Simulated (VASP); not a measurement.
The system is ZrGeSe.

```xyz
6
Lattice="3.6900 0.0000 0.0000 0.0000 3.6900 0.0000 0.0000 0.0000 8.2400" Properties=species:S:1:pos:R:3 pbc="T T T"
Zr    0.0000    1.8450    2.2083
Zr    1.8450    0.0000    6.0317
Ge    0.0000    0.0000    0.0000
Ge    1.8450    1.8450    0.0000
Se    0.0000    1.8450    5.0923
Se    1.8450    0.0000    3.1477
```

- Program: VASP 6.6.1
- Task: relaxation of cell and atoms
- Functional: PBEsol
- Potentials or basis: VASP PAW PBE potentials, release 64 (Zr_sv, Ge_d, Se)
- Cutoff: 600 eV
- k mesh: 10 × 10 × 6
- Occupations: methfessel-paxton, width 0.1 eV
- Spin: no spin polarisation

At the start: pressure -0.2 GPa; volume 18.70 Å³/atom.

**Question.** How do energy, volume and symmetry change on relaxing?

**Answer.** Over 10 steps the energy falls by 3.3 meV/atom; space group P4/nmm (No. 129, to 0.05 Å).

Step by step:
```
step  energy change (eV)  largest force (eV/Å)  pressure (GPa)  volume (Å³)
   1              0.0000                0.4671           -0.19       112.20
   2             -0.0144                0.1560            0.23       111.83
   3             -0.0156                0.0878            0.43       111.70
   4             -0.0187                0.0617           -0.30       112.45
   5             -0.0187                0.0613           -0.39       112.48
   6             -0.0195                0.0090            0.15       112.06
   7             -0.0197                0.0241           -0.01       112.18
   8             -0.0197                0.0235            0.01       112.18
   9             -0.0197                0.0118            0.00       112.18
  10             -0.0197                0.0011            0.00       112.19
```

Final structure:
```
CELL_PARAMETERS angstrom
3.68240 0.00000 0.00000
0.00000 3.68240 0.00000
0.00000 0.00000 8.27350
ATOMIC_POSITIONS crystal
Zr 0.00000 0.50000 0.26296
Zr 0.50000 0.00000 0.73704
Ge 0.00000 0.00000 0.00000
Ge 0.50000 0.50000 0.00000
Se 0.00000 0.50000 0.61998
Se 0.50000 0.00000 0.38002
```

Caveat: the PAW data sets were made with another functional, which shifts forces and pressure a little.

Time and hardware: the PBEsol cell relaxation behind this (6 atoms in its input) took 9.2 min on 2 MPI ranks of Intel Xeon 6975P-C (Granite Rapids). Launch command: `mpirun -np 2 vasp_std > vasp.out`. The host was shared with other jobs.
